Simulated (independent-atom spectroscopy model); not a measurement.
Simulated for a thin foil from relativistic binary-encounter-Bethe cross sections with tabulated yields, Coster-Kronig feeding and branching; no absorption or detector response. Only a fixed set of main lines is modelled (Kα, Kβ; from Sc Lℓ, Lη, Lα, Lβ1-4,6,15, Lγ1-3; from Gd Mα and Mβ, which are rough), and Siegbahn partners within 80 eV are merged at their weighted mean. Lines under 0.5 % are left out. Conditions: 80 keV beam, spectrum up to 20 keV.

Problem. Every element of the compound shows at least one peak. Which elements are present, and in what ratio?

| energy (keV) | relative intensity |
| --- | --- |
| 1.487 | 45.1 |
| 1.554 | 0.60 |
| 1.582 | 1.1 |
| 1.806 | 28.4 |
| 1.872 | 12.2 |
| 1.943 | 1.7 |
| 2.307 | 100.0 |
| 2.464 | 6.2 |
| 14.142 | 12.2 |
| 15.832 | 1.9 |

In this model the signal per atom, relative to the largest, is 0.792 for the peak at 1.487, 1.00 for the peak at 1.806, 0.879 for the peak at 2.307.

Solution. SrAl₂S₄. Assignments: 1.487 Al Kα1,2, 1.554 Al Kβ1,3, 1.582 Sr Lℓ, 1.806 Sr Lα1,2, 1.872 Sr Lβ1, 1.943 Sr Lβ3,4, 2.307 S Kα1,2, 2.464 S Kβ1,3, 14.142 Sr Kα1,2, 15.832 Sr Kβ1,3. Intensity over signal per atom gives Al 45.1/0.792 ≈ 57, Sr 28.4/1.00 ≈ 28, S 100.0/0.879 ≈ 110, in the ratio 2 : 1 : 4.
